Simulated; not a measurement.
**GaNi: LDA, GGA and meta-GGA on one cell**

How much do pressure and electronic structure of GaNi hang on the functional? The cell is held and solved under LDA, PBEsol, r²SCAN. Some runs scale the volume too.

Program: an electronic-structure code. Level of theory: DFT, scalar-relativistic, functionals as named in each step. These are calculated values, not measurements.

### 1 The structure to begin with

It takes space group Pm-3m (No. 221, cubic). Conventional cell: a = 2.878 Å, b = 2.878 Å, c = 2.878 Å, α = 90.00°, β = 90.00°, γ = 90.00°. Around Ga (site symmetry m-3m) lie 8 Ni at 2.49 Å. Ni (site symmetry m-3m) has 8 Ga at 2.49 Å as nearest neighbours.

Structure file:

```
CELL_PARAMETERS angstrom
2.87758 0.00000 0.00000
0.00000 2.87758 0.00000
0.00000 0.00000 2.87758
ATOMIC_POSITIONS crystal
Ga 0.00000 0.00000 0.00000
Ni 0.50000 0.50000 0.50000
```

Atoms are numbered in the order of the input: Ga1, Ni2.

### 2 LDA, LAPW

Input file input.yaml:

```yaml
crystal:
  lattice:
    - [2.87758102, 0.0, 0.0]
    - [0.0, 2.87758102, 0.0]
    - [0.0, 0.0, 2.87758102]
  atoms:
    - { symbol: Ga, position: [0.0, 0.0, 0.0] }
    - { symbol: Ni, position: [0.5, 0.5, 0.5] }
kpoints:
  mp_grid: { grid: [14, 14, 14] }
  band_path:
    path:
      - [0.0, 0.0, 0.0]
      - [0.0, 0.5, 0.0]
      - [0.5, 0.5, 0.0]
      - [0.0, 0.0, 0.0]
      - [0.5, 0.5, 0.5]
      - [0.0, 0.5, 0.0]
      - [0.5, 0.5, 0.5]
      - [0.5, 0.5, 0.0]
    npoints: 5
scf:
  occupations: { method: fermi_dirac, width: 0.05 }
hamiltonian:
  xc: lda
  pseudopotentials: { kind: all_electron, lapw: { basis_error: 0.00025 } }
output:
  forces: true
  stress: true
  eigenvalues: true
```

### 3 LDA, PAW

Changes to input.yaml since step 2:

```diff
@@ -25,3 +25,3 @@
   xc: lda
-  pseudopotentials: { kind: all_electron, lapw: { basis_error: 0.00025 } }
+  pseudopotentials: { kind: paw }
 output:
@@ -30 +30,2 @@
   eigenvalues: true
+  efg: { contact_densities: true }
```

### 4 PBEsol, LAPW

Changes to input.yaml since step 3:

```diff
@@ -24,4 +24,4 @@
 hamiltonian:
-  xc: lda
-  pseudopotentials: { kind: paw }
+  xc: pbesol
+  pseudopotentials: { kind: all_electron, lapw: { basis_error: 0.00025 } }
 output:
@@ -30,2 +30 @@
   eigenvalues: true
-  efg: { contact_densities: true }
```

### 5 PBEsol, PAW

Changes to input.yaml since step 4:

```diff
@@ -25,3 +25,3 @@
   xc: pbesol
-  pseudopotentials: { kind: all_electron, lapw: { basis_error: 0.00025 } }
+  pseudopotentials: { kind: paw }
 output:
@@ -30 +30,2 @@
   eigenvalues: true
+  efg: { contact_densities: true }
```

### 6 PBEsol, LAPW, volume × 1.04

Input file input.yaml:

```yaml
crystal:
  lattice:
    - [2.9154482707, 0.0, 0.0]
    - [0.0, 2.9154482707, 0.0]
    - [0.0, 0.0, 2.9154482707]
  atoms:
    - { symbol: Ga, position: [0.0, 0.0, 0.0] }
    - { symbol: Ni, position: [0.5, 0.5, 0.5] }
kpoints:
  mp_grid: { grid: [14, 14, 14] }
scf:
  occupations: { method: fermi_dirac, width: 0.05 }
hamiltonian:
  xc: pbesol
  pseudopotentials: { kind: all_electron, lapw: { basis_error: 0.00025 } }
output:
  forces: true
  stress: true
  eigenvalues: true
```

### 7 PBEsol, PAW, volume × 1.04

Changes to input.yaml since step 6:

```diff
@@ -14,3 +14,3 @@
   xc: pbesol
-  pseudopotentials: { kind: all_electron, lapw: { basis_error: 0.00025 } }
+  pseudopotentials: { kind: paw }
 output:
@@ -19 +19,2 @@
   eigenvalues: true
+  efg: { contact_densities: true }
```

### 8 r²SCAN, LAPW

Input file input.yaml:

```yaml
crystal:
  lattice:
    - [2.87758102, 0.0, 0.0]
    - [0.0, 2.87758102, 0.0]
    - [0.0, 0.0, 2.87758102]
  atoms:
    - { symbol: Ga, position: [0.0, 0.0, 0.0] }
    - { symbol: Ni, position: [0.5, 0.5, 0.5] }
kpoints:
  mp_grid: { grid: [14, 14, 14] }
  band_path:
    path:
      - [0.0, 0.0, 0.0]
      - [0.0, 0.5, 0.0]
      - [0.5, 0.5, 0.0]
      - [0.0, 0.0, 0.0]
      - [0.5, 0.5, 0.5]
      - [0.0, 0.5, 0.0]
      - [0.5, 0.5, 0.5]
      - [0.5, 0.5, 0.0]
    npoints: 5
scf:
  occupations: { method: fermi_dirac, width: 0.05 }
hamiltonian:
  xc: r2scan
  pseudopotentials: { kind: all_electron, lapw: { basis_error: 0.00025 } }
output:
  forces: true
  stress: true
  eigenvalues: true
```

### 9 r²SCAN, PAW

Changes to input.yaml since step 8:

```diff
@@ -25,3 +25,3 @@
   xc: r2scan
-  pseudopotentials: { kind: all_electron, lapw: { basis_error: 0.00025 } }
+  pseudopotentials: { kind: paw }
 output:
@@ -30 +30,2 @@
   eigenvalues: true
+  efg: { contact_densities: true }
```

(Steps that only read results are left out.)

What does the calculation give? Wanted: pressure, LDA; pressure, PBEsol; pressure, r²SCAN; pressure, PBEsol, LAPW, volume × 1.04.

**Answer**, as computed:

```
                             quantity      value
                 pressure, LDA (LAPW)  -6.70 GPa
              pressure, PBEsol (LAPW)  -0.74 GPa
              pressure, r²SCAN (LAPW)  -0.02 GPa
pressure, PBEsol, LAPW, volume × 1.04  -6.89 GPa
```

**Reading.** At the same cell the pressure rises in the order LDA (-6.7 GPa) < PBEsol (-0.7 GPa) < r²SCAN (0.0 GPa) (LAPW): the lower it is, the smaller the cell that the functional wants. A straight line through the two PBEsol volumes puts zero pressure near 11.86 Å³/atom. Over the pairs set side by side here (LDA, PBEsol, PBEsol, r²SCAN), PAW stays within 0.08 GPa of LAPW. Spin polarisation is left out here, though a magnetic state may lie well lower.

Timing: 8 timed runs behind this (inputs of 2 atoms) took 2.7 to 23 s of wall time each (median 11 s), on one thread (processor not recorded). The program was a development build.
